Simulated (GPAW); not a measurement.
Runs of GPAW 26.7.0 on GaAs. Symmetry: F-43m, No. 216, cubic system. Conventional cell: a = 5.654 Å, b = 5.654 Å, c = 5.654 Å, α = 90.00°, β = 90.00°, γ = 90.00°. As (site symmetry -43m) is surrounded by 4 Ga at 2.45 Å. Ga (site symmetry -43m) has 4 As at 2.45 Å as nearest neighbours. 

```tsv
task	level	potentials or basis	spin	cell	optimizer	fmax	max steps	convergence	eigensolver	gap on the mesh (eV)	pressure (GPa)	relaxed volume (Å³/atom)
relaxation of cell and atoms	RPBE+D3(BJ)	the program's PAW data sets (release 1.2.1) made for this functional, pw	off	relaxed	BFGS	0.02 eV/Å	40	density=1e-05 forces=0.0001	-	1.21	0.0	21.19
relaxation of cell and atoms	BLYP+D3(BJ)	PAW data sets generated in the run's folder for this functional, pw	off	relaxed	BFGS	0.01 eV/Å	100	density=1e-05 forces=0.0001	davidson	0.24	0.1	23.16
relaxation of cell and atoms	RPBE+D4	the program's PAW data sets (release 1.2.1) made for this functional, pw	off	relaxed	BFGS	0.01 eV/Å	60	density=1e-05 forces=0.0001	-	0.71	0.0	-
band structure	MS2	GPAW PAW data sets (gpaw-data 1.2.1), pw	SOC, no magnetisation	as given	-	-	-	-	-	0.87	1.4	-
band structure	mBEEF	GPAW PAW data sets (gpaw-data 1.2.1), pw	SOC, no magnetisation	as given	-	-	-	-	-	0.88	(b)	-
relaxation of cell and atoms	PBEsol+D3(BJ)	PAW data sets generated in the run's folder for this functional, pw	off	relaxed	LBFGS	0.05 eV/Å	60	density=1e-05 forces=0.0001	-	(c)	0.0	22.35
relaxation of cell and atoms	revPBE+D3(BJ)	the program's PAW data sets (release 1.2.1) made for this functional, pw	off	relaxed	BFGS	0.02 eV/Å	40	density=1e-05 forces=0.0001	-	0.58	0.0	(a)
relaxation of cell and atoms	BLYP+D4	PAW data sets generated in the run's folder for this functional, pw	off	relaxed to 10 GPa	LBFGS	0.02 eV/Å	100	density=1e-05 forces=0.0001	davidson	1.15	9.9	-
relaxation of cell and atoms	PBEsol+D4	PAW data sets generated in the run's folder for this functional, pw	off	relaxed	BFGS	0.02 eV/Å	100	density=1e-05 forces=0.0001	-	0.54	0.0	22.50
relaxation of cell and atoms	revPBE+D4	the program's PAW data sets (release 1.2.1) made for this functional, pw	off	relaxed	BFGS	0.02 eV/Å	100	density=1e-05 forces=0.0001	-	(d)	0.0	22.73
```

Alike in all rows: k mesh 8 × 8 × 8; cutoff (eV) 600; smearing fermi-dirac 0.05 eV.

**Question.** Estimate the missing entries.

**Answer.** (a) 22.87; (b) 1.3; (c) 0.60; (d) 0.63.

Caveats: the real-space grid changes only in steps as the cell moves (some runs); spin-orbit coupling was added after a scalar SCF, so levels and gaps hold it while energy, forces, pressure and moments don't (some runs); this program's spin-orbit splittings come out too wide for heavy elements (some runs); the PAW data sets were made with another functional, which shifts forces and pressure a little (some runs); the relaxation stopped at its first step, so nothing moved (some runs).

A k mesh can miss the band edges, and rows without SOC leave out spin-orbit coupling on As, Ga.

Runs at the PBE level aren't shown here.

Time and hardware: 10 timed runs behind this (inputs of 2 atoms) took 13 s to 1.9 min of wall time each (median 46 s), on one thread of Arm Neoverse V1. For example: RPBE+D4 cell relaxation, 13 s; PBEsol+D3(BJ) cell relaxation, 30 s; RPBE+D3(BJ) cell relaxation, 40 s; PBEsol+D4 cell relaxation, 51 s; BLYP+D4 cell relaxation, 67 s; mBEEF band structure, 1.9 min. The times give a sense of scale, and aren't a controlled comparison. The hosts were shared with other jobs.
